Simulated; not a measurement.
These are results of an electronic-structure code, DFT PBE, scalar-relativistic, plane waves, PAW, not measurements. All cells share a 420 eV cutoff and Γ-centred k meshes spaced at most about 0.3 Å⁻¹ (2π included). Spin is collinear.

All energies are static (0 K, no zero-point motion).

Two forms of Cs2MnS2 were relaxed alike.

A. (opposed moments near 3.8 μB on the magnetic atoms; signs in the order of the file 0 0 0 0 + − 0 0 0 0)

```xyz
10
Lattice="4.6813 -6.8397 0.0000 4.6813 6.8397 0.0000 0.0000 0.0000 9.3627" Properties=species:S:1:pos:R:3 pbc="T T T"
Cs    2.3407    3.4199    2.3407
Cs    2.3407   -3.4199    2.3407
Cs    2.3407   -3.4199    7.0220
Cs    2.3407    3.4199    7.0220
Mn    0.0000    0.0000    0.0000
Mn    4.6813    0.0000    4.6813
S     4.6813    4.6355    0.0000
S     4.6813   -4.6355    0.0000
S     4.6813   -2.2042    4.6813
S     4.6813    2.2042    4.6813
```

B. (opposed moments near 3.8 μB on the magnetic atoms; signs in the order of the file 0 0 0 0 + − 0 0 0 0)

```xyz
10
Lattice="-3.1377 3.7890 6.9907 3.1377 -3.7890 6.9907 3.1377 3.7890 -6.9907" Properties=species:S:1:pos:R:3 pbc="T T T"
Cs    1.5689    5.0437    2.0698
Cs    1.5689    2.5342   -2.0698
Cs    1.5688    1.2548    4.9209
Cs    1.5688   -1.2548    9.0606
Mn    0.0000    0.0000    0.0000
Mn    3.1377    0.0000    0.0000
S    -1.5689    2.4972    5.6951
S     1.5688    1.2918    1.2957
S     1.5689    2.4972    8.2864
S     4.7066    1.2918   -1.2957
```

Question: Which would you expect to be lower, and how large is the difference?

Answer: B is lower, by 260 meV/atom. A has space group I4/mmm (No. 139), 60.0 Å³/atom and a gap of 1.13 eV on its mesh; B has space group Ibam (No. 72), 33.2 Å³/atom and a gap of 1.96 eV. Counting S atoms around Cs and Mn (those within 1.25 times the shortest such distance or 1.15 times the sum of covalent radii), A has Cs 4, Mn 2 and B has Cs 6, Mn 4. The denser one is the lower, and pressure would at first widen the difference. In A, around Cs lie 4 S at 3.53 Å; around Mn lie 2 S at 2.20 Å; S has 1 Mn at 2.20 Å and 4 Cs at 3.53 Å. In B, around Cs lie 6 S at 3.46–3.90 Å, 2 Mn at 3.63 Å and 2 Cs at 4.02 Å; Mn has 4 S at 2.41 Å, 2 Mn at 3.14 Å and 4 Cs at 3.63 Å; S has 2 Mn at 2.41 Å, 6 Cs at 3.46–3.90 Å and 1 S at 3.66 Å. Origin: A, invented; B, reached from a Materials Project cell.

Kohn–Sham gaps at this level usually fall short of measured ones. No Hubbard U is applied to the 3d shell of Mn. Another magnetic order may lie lower. Cells relaxed within their symmetry can be saddle points.
